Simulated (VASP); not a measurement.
## Li3BrO: relaxation of cell and atoms with PBE+D3(BJ)

Crystal: Li3BrO.

```xyz
5
Lattice="3.9872 0.0000 0.0000 0.0000 3.9872 0.0000 0.0000 0.0000 3.9872" Properties=species:S:1:pos:R:3 pbc="T T T"
Li    1.9936    0.0000    0.0000
Li    0.0000    1.9936    0.0000
Li    0.0000    0.0000    1.9936
Br    1.9936    1.9936    1.9936
O     0.0000    0.0000    0.0000
```

```yaml
Program: VASP 6.6.1
Task: relaxation of cell and atoms
Functional: PBE
Dispersion: D3(BJ)
Potentials_or_basis: VASP PAW PBE potentials, release 64 (Li_sv, Br, O)
Cutoff: 600 eV
k_mesh: 6 × 6 × 6
Occupations: gaussian, width 0.02 eV
Spin: no spin polarisation
Dipole_correction: no
Further_INCAR_settings: ALGO = Normal; EDIFF = 1e-06; IBRION = 2; EDIFFG = -0.005; NSW = 70; ISIF = 3
```

| Quantity | Value |
| --- | --- |
| Relaxed volume | 11.82 Å³/atom |
| Relaxed cell | a = 3.895 Å, b = 3.895 Å, c = 3.895 Å, α = 90.00°, β = 90.00°, γ = 90.00° |
| Space group after relaxing (to 0.05 Å) | Pm-3m (No. 221) |
| Energy gained by relaxing | 9.7 meV/atom |
| Ionic steps | 4 |
| Pressure after relaxing | 0.0 GPa |
| Band gap on the k mesh | 4.46 eV, direct |
| Dispersion energy per atom | -0.264 eV |

The path:
| step | energy change (eV) | largest force (eV/Å) | pressure (GPa) | volume (Å³) |
| --- | --- | --- | --- | --- |
| 1 | 0.0000 | 0.0000 | -3.42 | 63.39 |
| 2 | -0.0390 | 0.0000 | -1.62 | 60.93 |
| 3 | -0.0486 | 0.0000 | -0.08 | 59.20 |
| 4 | -0.0486 | 0.0000 | -0.03 | 59.11 |

Final structure:
```cif
data_structure
_symmetry_space_group_name_H-M 'P 1'
_symmetry_Int_Tables_number 1
_cell_length_a 3.8955
_cell_length_b 3.8955
_cell_length_c 3.8955
_cell_angle_alpha 90.000
_cell_angle_beta 90.000
_cell_angle_gamma 90.000
_cell_volume 59.11
loop_
_atom_site_label
_atom_site_type_symbol
_atom_site_fract_x
_atom_site_fract_y
_atom_site_fract_z
_atom_site_occupancy
Li1 Li 0.50000 0.00000 0.00000 1
Li2 Li 0.00000 0.50000 0.00000 1
Li3 Li 0.00000 0.00000 0.50000 1
Br1 Br 0.50000 0.50000 0.50000 1
O1 O 0.00000 0.00000 0.00000 1
```

Levels at points of the mesh, in eV from the valence-band top:
```tsv
k point	band 9	band 10	band 11	band 12	band 13	band 14
(0.00, 0.00, 0.00)	-0.43	-0.43	-0.43	4.88	6.20	6.20
(0.50, 0.00, 0.00)	-1.31	-1.31	-1.12	5.68	6.39	8.38
(0.50, 0.50, 0.00)	-1.09	0.00	0.00	4.46	6.14	7.28
(0.50, 0.50, 0.50)	-0.96	-0.96	-0.96	8.23	8.23	8.23
```

It took 22 s on 1 thread of Intel(R) Xeon(R) 6975P-C (Granite Rapids), on a shared host, peak memory 0.2 GiB.

Caveat: the cutoff is under 1.25 times the usual one of these potentials, so pressure, stress and relaxed cells hold a basis-set (Pulay) error. A k mesh can miss the band edges.
